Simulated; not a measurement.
**LuPO₄: gradients before and after relaxing the atoms**

Start: an entry of the Crystallography Open Database (COD) (listed for 1173 K), atoms as given.

Space group I4_1/amd:1 (No. 141); a = 6.8249, c = 5.9932 Å.

| site | Wyckoff | site symmetry | x | y | z |
| --- | --- | --- | --- | --- | --- |
| Lu | 4a | -4m2 | 0.0000 | 0.5000 | 0.2500 |
| P | 4b | -4m2 | 0.0000 | 0.0000 | 0.5000 |
| O | 16h | .m. | 0.0000 | 0.1760 | 0.3417 |

One atom of each set is listed; the run and its k-mesh use a cell of 12 atoms with edges of 5.68, 5.68, 5.68 Å.

Method: Kohn–Sham DFT, PBE, plane waves and PAW (field gradients read without the response of the frozen cores, which leaves them typically 4 to 6 % off), scalar-relativistic, 420 eV cutoff, Γ-centred 5×5×5 k-points, Fermi–Dirac smearing 0.02 eV.

The largest force at the start is 1.2 eV/Å. Relaxing the ions at fixed cell moves them by 0.027 Å at most (atom 10, O) and 0.022 Å rms.

| site | moved (Å) | first shell before | first shell after | V_zz before (10²¹ V/m²) | η before |
| --- | --- | --- | --- | --- | --- |
| Lu | 0.000 | 8 O at 2.28–2.37 Å | 8 O at 2.27–2.35 Å | -3.55 | 0.00 |
| P | 0.000 | 4 O at 1.53 Å | 4 O at 1.55 Å | -0.68 | 0.00 |
| O | 0.027 | 1 P at 1.53 Å, 2 Lu at 2.28–2.37 Å | 1 P at 1.55 Å, 2 Lu at 2.27–2.35 Å | 9.04 | 0.26 |

(1) What are V_zz and η after the relaxation?

Answers

(1) 

| site | V_zz after | η after | change of V_zz |
| --- | --- | --- | --- |
| Lu | -3.78 | 0.00 | -0.23 |
| P | -0.82 | 0.00 | -0.14 |
| O | 9.63 | 0.21 | +0.59 |

The largest change of V_zz is on O, from 9.04 to 9.63. In per cent, |V_zz| changes by +7 on Lu, +20 on P, +7 on O (all sites that start above 0.5).

Without spin–orbit coupling the gradients at and beside Lu can be off by some per cent, at some sites by more.

Timing: of two timed runs behind this (inputs of 12 atoms), the shorter took 9.9 s of wall time and the longer 38 s, on one thread of Intel Xeon Platinum 8488C (Sapphire Rapids). Launch command: `dft run input.yaml --threads 1 --pin off --max-ram 3072MiB --backend cpu --events-out ev --progress --plain --runs-dir out`. The hosts were shared, so the times are rough. The program was a development build.
